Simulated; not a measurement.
This script for a convergence test of the k-point mesh of GaSb, space group I-4m2 with the Python package of the program (0.2.0) holds a mistake.

Input file `gasb.cif`:
```cif
data_GaSb
_cell_length_a 4.206322
_cell_length_b 4.206322
_cell_length_c 4.206322
_cell_angle_alpha 98.22223
_cell_angle_beta 98.22223
_cell_angle_gamma 135.55919
_symmetry_space_group_name_H-M 'P 1'
_symmetry_Int_Tables_number 1
loop_
_symmetry_equiv_pos_as_xyz
'x, y, z'
loop_
_atom_site_label
_atom_site_type_symbol
_atom_site_fract_x
_atom_site_fract_y
_atom_site_fract_z
Ga1 Ga    0.250000    0.750000    0.500000
Sb2 Sb    0.000000    0.000000    0.000000
```

`gasb_kconv.py`
```python
import warnings

import dft as az
from ase.io import read
import pandas as pd

FUNCTIONAL = "PBEsol"
FILLING = "fixed"

warnings.simplefilter("ignore", az.DeckWarning)

atoms = read("gasb.cif")
xtal = az.Crystal.from_ase(atoms)

calc = (
    xtal.calculation()
    .basis(21 * az.Ha)
    .functional(FUNCTIONAL)
    .occupations(FILLING)
    .band_table()
)

rows = []
for value in [(4, 4, 4), (6, 6, 6), (8, 8, 8), (10, 10, 10)]:
    rep = calc.kpoints(*value).run(threads=1, backend="cpu").report
    rows.append((value, rep["free_energy_ev"] / len(rep["lattice"]["sites"]), rep["n_iterations"], rep["gap_by_band_count_ev"], rep["n_kpoints"]))

table = pd.DataFrame(rows, columns=["mesh", "F/atom (eV)", "iterations", "gap by band count (eV)", "k-points"])
print(table.round(5).to_string(index=False))

for row in rows[:-1]:
    shift = 1000 * (row[1] - rows[-1][1])
    print(f"{row[0]}: {shift:+.2f} meV/atom" + ("  (within 2 meV)" if abs(shift) < 2 else ""))
```

```console
$ python gasb_kconv.py
RunWarning: iter 1: σ=0 fill of 14 bands saw a band overlap (occupied 11.5931 eV > unoccupied 8.1027 eV) — on an unconverged iterate often a transient of an unconverged empty band; one that stands at the close is told there (band_overlap_at_count); if the run [...]
RunWarning: a fill by count may have filled part of one level: at k-index 8 the highest filled band, 8.098324 eV, and the lowest empty band, 8.098324 eV, stand 4.192e-13 eV apart, within the solve's uncertainty, 3.162e-4 eV. If they are one level, whatever [...]
RunWarning: the bands overlap at the fill by count (14 filled at each k-point of a channel): the highest filled level, 11.570570 eV at k-index 2, stands 3.4722 eV over the lowest empty one, 8.098324 eV at k-index 8, so that a fill of the lowest levels lies [...]
        mesh  F/atom (eV)  iterations  gap by band count (eV)  k-points
   (4, 4, 4)  -5075.25824           6                -3.47225        13
   (6, 6, 6)  -5075.25504           7                -4.82607        30
   (8, 8, 8)  -5075.27904           6                -3.83079        59
(10, 10, 10)  -5075.27921           6                -4.48487       102
(4, 4, 4): +20.97 meV/atom
(6, 6, 6): +24.17 meV/atom
(8, 8, 8): +0.16 meV/atom  (within 2 meV)
```
(Warnings from the package without file and line, shortened, repeats left out.)

The script ran to its end, but the result can't be trusted. Why?

The fault: fixed occupations, though the bands overlap at this level of theory. The correction:

```diff
--- before
+++ after
@@ -7,3 +7,4 @@
 FUNCTIONAL = "PBEsol"
-FILLING = "fixed"
+FILLING = "fermi_dirac"
+SMEARING_WIDTH = 0.1
 
@@ -18,4 +19,3 @@
     .functional(FUNCTIONAL)
-    .occupations(FILLING)
-    .band_table()
+    .occupations(FILLING, width=SMEARING_WIDTH)
 )
@@ -25,5 +25,5 @@
     rep = calc.kpoints(*value).run(threads=1, backend="cpu").report
-    rows.append((value, rep["free_energy_ev"] / len(rep["lattice"]["sites"]), rep["n_iterations"], rep["gap_by_band_count_ev"], rep["n_kpoints"]))
+    rows.append((value, rep["free_energy_ev"] / len(rep["lattice"]["sites"]), rep["n_iterations"], rep["n_kpoints"]))
 
-table = pd.DataFrame(rows, columns=["mesh", "F/atom (eV)", "iterations", "gap by band count (eV)", "k-points"])
+table = pd.DataFrame(rows, columns=["mesh", "F/atom (eV)", "iterations", "k-points"])
 print(table.round(5).to_string(index=False))
```

With that change:

```console
$ python gasb_kconv.py
        mesh  F/atom (eV)  iterations  k-points
   (4, 4, 4)  -5075.63037           7        13
   (6, 6, 6)  -5075.61463           6        30
   (8, 8, 8)  -5075.63182           7        59
(10, 10, 10)  -5075.62755           7       102
(4, 4, 4): -2.82 meV/atom
(6, 6, 6): +12.92 meV/atom
(8, 8, 8): -4.27 meV/atom
```

This cell is a computed structure, which may not be the phase found in nature. Shifts are counted from the finest mesh, which is itself no proven limit. Finished in 20 s on 1 thread of Arm Neoverse V2, with other jobs on the host, peak memory 0.59 GiB.
